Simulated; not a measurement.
Runs of the program on SrFe2As2. It takes space group I4/mmm (No. 139, tetragonal). Conventional cell: a = 3.924 Å, b = 3.924 Å, c = 12.364 Å, α = 90.00°, β = 90.00°, γ = 90.00°. Sr (site symmetry 4/mmm) is surrounded by 8 As at 3.27 Å and 8 Fe at 3.66 Å. As (site symmetry 4mm) is surrounded by 4 Fe at 2.39 Å. Around Fe (site symmetry -4m2) lie 4 As at 2.39 Å.

```tsv
spin	k mesh	gap on the mesh (eV)	pressure (GPa)	moment (μB)	largest force (eV/Å)
off	10 × 10 × 10	none	-5.2	-	(a)
non-collinear, random start	7 × 7 × 7	none	-1.2	0.00	0.60
collinear, random start	10 × 10 × 10	none	-1.2	0.00	0.60
collinear, antiferromagnetic start	10 × 10 × 10	none	-1.2	0.00	0.60
collinear, ferromagnetic start	10 × 10 × 10	none	-1.2	0.00	0.60
collinear, ferrimagnetic start	10 × 10 × 10	none	-1.2	0.00	0.60
```

Alike in all rows: task single point; level PBE; potentials or basis built-in PAW; cell as given; cutoff (eV) 420; smearing fermi-dirac 0.05 eV.

Task: Estimate the missing entries.

Result: (a) 1.31.

Caveats: the starting moments weren't kept (some runs); forces of over 1 eV/Å show positions far from the minimum, so gaps and moduli don't describe the material at rest (some runs).

A k mesh can miss the band edges, and the runs leave out spin-orbit coupling on As, Sr.

A gap of «none» marks a metal or a gap under the smearing width.

Run times: 6 timed runs behind this (PBE single point; inputs of 5 atoms) took 12 s to 6.6 min of wall time each (median 99 s), on 2 threads of Arm Neoverse V2. Launch command: `dft run input.yaml --threads 2 --pin off --max-ram 5632MiB --backend cpu --events-out ev --progress --plain --runs-dir out`. The hosts were shared, so the times are rough. The program was a development build.
